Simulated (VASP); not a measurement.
# SiO2 (Cristobalite) (P4_12_12) in VASP: a series of runs

The runs below take SiO2 (Cristobalite) through single point, with LDA.

Everything below comes from runs of VASP 6.6.1. Logs are shortened: lines on timing, memory, paths and dates and some standing lists are left out, and cuts for length are marked.

### 1 The undisturbed crystal

The structure is tetragonal, space group P4_12_12 (No. 92). Conventional cell: a = 4.982 Å, b = 4.982 Å, c = 6.963 Å, α = 90.00°, β = 90.00°, γ = 90.00°. Si (site symmetry 2) is surrounded by 4 O at 1.60 to 1.61 Å. O (site symmetry 1) is surrounded by 2 Si at 1.60 to 1.61 Å.

### 2 Single point, LDA

INCAR reads:

```
PREC = Accurate
ENCUT = 650
EDIFF = 1E-7
ISMEAR = 0
SIGMA = 0.05
LREAL = F
LASPH = T
NELM = 100
ALGO = Normal
ISIF = 2
LWAVE = F
LCHARG = F
NBANDS = 44
ADDGRID = F
```

KPOINTS reads:

```
regular mesh
0
Gamma
  3 3 3
```

POSCAR reads:

```
SiO2
1.0
    4.9820000000      0.0000000000      0.0000000000
    0.0000000000      4.9820000000      0.0000000000
    0.0000000000      0.0000000000      6.9630000000
Si O
4 8
Direct
    0.8162370000      0.1987920000      0.7572000000
    0.7005220000      0.7109030000      0.5028880000
    0.2071490000      0.8124350000      0.2540460000
    0.2793880000      0.3013810000      0.0012930000
    0.1062280000      0.2356920000      0.8285720000
    0.2457680000      0.6138920000      0.0467340000
    0.9023310000      0.7890350000      0.3380620000
    0.7338070000      0.3990410000      0.5768160000
    0.6104800000      0.2399460000      0.9270160000
    0.7397700000      0.8992420000      0.6859670000
    0.3953390000      0.7429820000      0.4416650000
    0.2330260000      0.0997750000      0.1726810000
```

Potentials or basis: VASP PAW LDA potentials, release 64 (Si, O).

Started as:

```console
$ cat potpaw_LDA.64/Si/POTCAR potpaw_LDA.64/O/POTCAR > POTCAR
$ mpirun -np 1 vasp_std > vasp.out
```

OUTCAR:

```text
PREC = Accurate
   ENCUT = 650
   EDIFF = 1E-7
   ISMEAR = 0
   LREAL = F
   LASPH = T
   NELM = 100
   ISIF = 2

 Found     14 irreducible k-points:

 Following reciprocal coordinates:
            Coordinates               Weight
  0.000000  0.000000  0.000000      1.000000
  0.333333  0.000000  0.000000      2.000000
  0.000000  0.333333  0.000000      2.000000
  0.333333  0.333333  0.000000      2.000000
 -0.333333  0.333333  0.000000      2.000000
  0.000000  0.000000  0.333333      2.000000
   k-points           NKPTS =     14   k-points in BZ     NKDIM =     14   number of bands    NBANDS=     44
   number of dos      NEDOS =    301   number of ions     NIONS =     12
   total plane-waves  NPLWV = 105840
   dimension x,y,z NGX =    42 NGY =   42 NGZ =   60
   dimension x,y,z NGXF=    84 NGYF=   84 NGZF=  120
   ions per type =               4   8
   NGX,Y,Z   is equivalent  to a cutoff of  14.02, 14.02, 14.33 a.u.
   NGXF,Y,Z  is equivalent  to a cutoff of  28.03, 28.03, 28.65 a.u.
 SYSTEM =  unknown system
   PREC   = accura    normal or accurate (medium, high low for compatibility)
   ISTART =      0    job   : 0-new  1-cont  2-samecut
   ICHARG =      2    charge: 1-file 2-atom 10-const
   ISPIN  =      1    spin polarized calculation?
   LNONCOLLINEAR =      F non collinear calculations
   LSORBIT =      F    spin-orbit coupling
   LASPH  =      T    aspherical Exc in radial PAW
   ENCUT  =  650.0 eV  47.77 Ry    6.91 a.u.  10.36 10.36 14.47*2*pi/ulx,y,z
   NELM   =    100;   NELMIN=  2; NELMDL= -5     # of ELM steps
   EDIFF  = 0.1E-06   stopping-criterion for ELM
   LREAL  =      F    real-space projection
   EDIFFG = 0.1E-05   stopping-criterion for IOM
   NSW    =      0    number of steps for IOM
   IBRION =     -1    ionic relax: 0-MD 1-quasi-New 2-CG
   NFREE  =      0    steps in history (QN), initial steepest desc. (CG)
   ISIF   =      2    stress and relaxation
   ISYM   =      2    0-nonsym 1-usesym 2-fastsym
   POTIM  = 0.5000    time-step for ionic-motion
   TEBEG  =    0.0;   TEEND  =   0.0 temperature during run
   PSTRESS=    0.0 pullay stress
   NELECT =      64.0000    total number of electrons
   NUPDOWN=      -1.0000    fix difference up-down
   EMIN   =  10.00;   EMAX   =-10.00  energy-range for DOS
   EFERMI =   0.00;   METHOD = LEGACY
   ISMEAR =     0;   SIGMA  =   0.05  broadening in eV -4-tet -1-fermi 0-gaus
   EFERMI_NEDOS =   21; number of points for ismear=-14 and -15
   IALGO  =     38    algorithm
   IMIX   =      4    mixing-type and parameters
     AMIX     =   0.40;   BMIX     =  1.00
     AMIX_MAG =   1.60;   BMIX_MAG =  1.00
  volume/ion in A,a.u.               =      14.40        97.19
  Fermi-wavevector in a.u.,A,eV,Ry     =   1.175620  2.221599 18.804365  1.382082
  Thomas-Fermi vector in A             =   2.311997
   LORBIT       =      0    0 simple, 1 ext, 2 COOP (PROOUT), +10 PAW based schemes
   GGA     = CA    functional components
   LHFCALC =     F    Hartree Fock is set to
   AEXX    =    0.0000 exact exchange contribution
   IVDW    =     0    specifies the selected vdW correction
   LEPSILON=     F    determine dielectric tensor
   LRPA    =     F    only Hartree local field effects (RPA)
 non-spin polarized calculation
 Gauss-broadening in eV      SIGMA  =   0.05
  energy-cutoff  :      650.00
  volume of cell :      172.82
 maximum number of plane-waves:      6545
 NGX is ok and might be reduce to    42
   NGX = 21   NGY = 21   NGZ = 29

 number of electron      63.9999991 magnetization

 Free energy of the ion-electron system (eV)
  ---------------------------------------------------
  ext. energy  EPLUGINS =         0.00000000
  ---------------------------------------------------
  free energy    TOTEN  =      -102.41533285 eV

  energy without entropy =     -102.41533285  energy(sigma->0) =     -102.41533285

 E-fermi :   0.3896     XC(G=0):  -8.9660

 val. band max:        0.1073825994   @ k =   0.0000   0.0000   0.0000
 cond. band min:       5.1162881716   @ k =   0.0000   0.0000   0.0000
 fundamental gap:      5.0089055722
 Fermi energy:         0.3895969743

 k-point     1 :       0.0000    0.0000    0.0000
  band No.  band energies     occupation
      1     -19.6819      2.00000
      2     -18.8993      2.00000
      3     -18.5674      2.00000
      4     -17.5159      2.00000
      5     -17.4267      2.00000
      6     -17.2551      2.00000
[... 36 lines left out ...]
     43      10.8319      0.00000
     44      11.1513      0.00000

 k-point     2 :       0.3333    0.0000    0.0000
  band No.  band energies     occupation
      1     -19.5426      2.00000
      2     -18.8386      2.00000
      3     -18.5458      2.00000
      4     -17.8041      2.00000
      5     -17.4677      2.00000
      6     -17.2405      2.00000
[... 36 lines left out ...]
     43      10.6893      0.00000
     44      10.9440      0.00000

 k-point     3 :       0.0000    0.3333    0.0000
  band No.  band energies     occupation
      1     -19.5332      2.00000
      2     -19.0173      2.00000
      3     -18.4399      2.00000
      4     -17.5173      2.00000
      5     -17.4192      2.00000
      6     -17.3488      2.00000
[... 36 lines left out ...]
     43      10.6556      0.00000
     44      11.0927      0.00000

 k-point     4 :       0.3333    0.3333    0.0000
  band No.  band energies     occupation
      1     -19.4064      2.00000
      2     -18.8404      2.00000
      3     -18.5127      2.00000
      4     -17.8284      2.00000
      5     -17.5312      2.00000
      6     -17.3016      2.00000
[... 36 lines left out ...]
     43      10.8094      0.00000
     44      11.1397      0.00000

 k-point     5 :      -0.3333    0.3333    0.0000
  band No.  band energies     occupation
      1     -19.4034      2.00000
      2     -18.8762      2.00000
      3     -18.4380      2.00000
      4     -17.9147      2.00000
      5     -17.5027      2.00000
      6     -17.2764      2.00000
[... 36 lines left out ...]
     43      10.8105      0.00000
     44      11.0964      0.00000

 k-point     6 :       0.0000    0.0000    0.3333
  band No.  band energies     occupation
      1     -19.6180      2.00000
      2     -19.1326      2.00000
      3     -18.3412      2.00000
      4     -17.5365      2.00000
      5     -17.4259      2.00000
      6     -17.2748      2.00000
[... 36 lines left out ...]
     43      10.6485      0.00000
     44      10.9036      0.00000

 [... further k-points ...]
[... 5 lines left out ...]
  --------------------------------------------------------------------------------------
  -------------------------------------------------------------------------------------
  Total        2.0621426      0.7466391      1.4389545      3.4820124     -0.1379013      4.1905515
  in kB       19.1172508      6.9217753     13.3399376     32.2802625     -1.2784246     38.8488285
  external PRESSURE =      13.1263212 kB  Pullay stress =       0.0000000 kB

 VOLUME and BASIS-vectors are now :
 -----------------------------------------------------------------------------
  energy-cutoff  :      650.00
  volume of cell :      172.82
      direct lattice vectors                 reciprocal lattice vectors
     4.982000000  0.000000000  0.000000000     0.200722601  0.000000000  0.000000000
     0.000000000  4.982000000  0.000000000     0.000000000  0.200722601  0.000000000
     0.000000000  0.000000000  6.963000000     0.000000000  0.000000000  0.143616257

 POSITION                                       TOTAL-FORCE (eV/Angst)
 -----------------------------------------------------------------------------------
      4.06649      0.99038      5.27238        -4.116577      0.003394     -2.361719
      3.49000      3.54172      3.50161         0.465209     -1.672967      2.115377
      1.03202      4.04755      1.76892        -0.638163     -3.378809     -0.184051
      1.39191      1.50148      0.00900         5.918572      0.678596      0.413117
      0.52923      1.17422      5.76935         0.062716     -0.717600     -2.378443
      1.22442      3.05841      0.32541        -0.226361      1.519096      3.309647
      4.49541      3.93097      2.35393         1.166278     -0.120002     -1.478940
      3.65583      1.98802      4.01637         0.743065      0.289074      0.087340
      3.04141      1.19541      6.45481        -3.013630      1.214127      2.280314
      3.68553      4.48002      4.77639         0.982283      0.234628      0.078620
      1.96958      3.70154      3.07531        -1.583859      0.303002     -2.312211
      1.16094      0.49708      1.20238         0.240467      1.647461      0.430950
 -----------------------------------------------------------------------------------
    total drift:                                0.000208     -0.000300     -0.000524

  FREE ENERGIE OF THE ION-ELECTRON SYSTEM (eV)
  ---------------------------------------------------
  free  energy   TOTEN  =      -102.4153328470 eV

  energy  without entropy=     -102.4153328470  energy(sigma->0) =     -102.41533285
```

OSZICAR:

```text
N       E                     dE             d eps       ncg     rms          rms(c)
DAV:   1     0.441707394490E+03    0.44171E+03   -0.36807E+04  1232   0.157E+03
DAV:   2    -0.813439683347E+02   -0.52305E+03   -0.50463E+03  1560   0.334E+02
DAV:   3    -0.115954755751E+03   -0.34611E+02   -0.34430E+02  1488   0.908E+01
DAV:   4    -0.116428692178E+03   -0.47394E+00   -0.47304E+00  1536   0.116E+01
DAV:   5    -0.116437036037E+03   -0.83439E-02   -0.83372E-02  1504   0.150E+00    0.306E+01
DAV:   6    -0.102842823898E+03    0.13594E+02   -0.51655E+01  1444   0.332E+01    0.155E+01
DAV:   7    -0.102570947353E+03    0.27188E+00   -0.15244E+00  1448   0.581E+00    0.530E+00
DAV:   8    -0.102439726943E+03    0.13122E+00   -0.10640E-01  1536   0.202E+00    0.218E+00
DAV:   9    -0.102414520936E+03    0.25206E-01   -0.40144E-02  1568   0.126E+00    0.343E-01
DAV:  10    -0.102414859664E+03   -0.33873E-03   -0.31669E-03  1460   0.382E-01    0.209E-01
DAV:  11    -0.102415290749E+03   -0.43109E-03   -0.11429E-03  1472   0.198E-01    0.869E-02
DAV:  12    -0.102415298138E+03   -0.73886E-05   -0.17308E-04  1596   0.110E-01    0.393E-02
DAV:  13    -0.102415331578E+03   -0.33440E-04   -0.77382E-05  1368   0.481E-02    0.122E-02
DAV:  14    -0.102415332144E+03   -0.56565E-06   -0.61846E-06  1560   0.208E-02    0.736E-03
DAV:  15    -0.102415332917E+03   -0.77379E-06   -0.43102E-06  1448   0.128E-02    0.438E-03
DAV:  16    -0.102415332847E+03    0.70339E-07   -0.92609E-07  1544   0.761E-03
   1 F= -.10241533E+03 E0= -.10241533E+03  d E =-.152527E-16
```

Run time: 1.8 min. Hardware: 1 thread of Intel Xeon 6975P-C (Granite Rapids), shared host; peak memory 0.3 GiB.

The run converged, but some of its settings lie outside the range that counts as converged, so its numbers aren't taken as properties of the crystal.

What came out:

```
Free energy            : -102.4153 eV
Pressure               : 1.3 GPa
Largest force          : 5.972 eV/Å
Band gap on the k mesh : 5.01 eV, direct
```

Caveat: the k mesh is coarse (spacing up to 0.42 Å⁻¹), so the values aren't converged; the cell was measured hot, at 340 K.

### 3 Single point, LDA

INCAR: that of step 2 with these lines changed.

```diff
@@ -1,3 +1,3 @@
 PREC = Accurate
-ENCUT = 650
+ENCUT = 460
 EDIFF = 1E-7
```

KPOINTS reads:

```
regular mesh
0
Gamma
  4 4 3
```

POSCAR is that of step 2.

Potentials or basis: VASP PAW LDA potentials, release 64 (Si, O).

Started as:

```console
$ cat potpaw_LDA.64/Si/POTCAR potpaw_LDA.64/O/POTCAR > POTCAR
$ mpirun -np 1 vasp_std > vasp.out
```

Run time: 99 s. Hardware: 1 thread of Intel Xeon 6975P-C (Granite Rapids), shared host; peak memory 0.26 GiB.

These settings aren't checked as converged: the numbers below hold their error.

Results:

| Property | Result |
| --- | --- |
| Free energy | -102.3875 eV |
| Pressure | 1.1 GPa |
| Largest force | 5.977 eV/Å |
| Band gap on the k mesh | 5.01 eV, direct |

Caveat: the cutoff is under 1.25 times the usual one of these potentials, so pressure, stress and relaxed cells hold a basis-set (Pulay) error; the cell was measured hot, at 340 K.
